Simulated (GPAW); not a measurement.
Crystal: GaP.

```
Ga P
1.0
     3.84172    0.00000    0.00000
    -1.92086    3.32703    0.00000
     0.00000    0.00000    6.33293
Ga P
2 2
Direct
  0.33333 0.66667 0.00005
  0.66667 0.33333 0.50005
  0.33333 0.66667 0.37395
  0.66667 0.33333 0.87395
```

Measurements of this composition are mostly on another form, of space group No. 216.

```yaml
Program: GPAW 26.7.0
Task: relaxation of cell and atoms
Functional: MS2
Potentials_or_basis: GPAW PAW data sets (gpaw-data 1.2.1)
Cutoff: 600 eV
Basis: pw
k_mesh: 6 × 6 × 3
Occupations: fermi-dirac, width 0.05 eV
Spin: no spin polarisation
```

At the start: pressure 2.3 GPa; volume 20.24 Å³/atom.

Task: Where does the relaxation end?

Result: Over 3 steps the energy falls by 3.5 meV/atom and the volume is 20.71 Å³/atom (+2.4 %); space group P6_3mc (No. 186, to 0.05 Å).

Step by step:
```tsv
step	energy change (eV)	largest force (eV/Å)	pressure (GPa)	volume (Å³)
1	0.0000	0.0107	2.30	80.94
2	-0.0034	0.0054	1.99	81.20
3	-0.0140	0.0179	0.06	82.85
```

Final structure:
```
CELL_PARAMETERS angstrom
3.87230 0.00000 0.00000
-1.93615 3.35351 0.00000
0.00000 0.00000 6.38036
ATOMIC_POSITIONS crystal
Ga 0.33333 0.66667 0.00015
Ga 0.66667 0.33333 0.50015
P 0.33333 0.66667 0.37383
P 0.66667 0.33333 0.87383
```

Caveat: the data sets keep Ga 3d, Li 1s and Be 1s frozen, and some such compounds lay over 1.5 % in volume off other programs; the real-space grid changes only in steps as the cell moves; the PAW data sets were made with another functional, which shifts forces and pressure a little; an odd mesh through Γ misses points on the zone boundary, where band edges often lie.

The MS2 cell relaxation behind this (4 atoms in its input) took 3.9 min of wall time on one thread of Arm Neoverse V1. The host was shared with other jobs, which can slow a run.
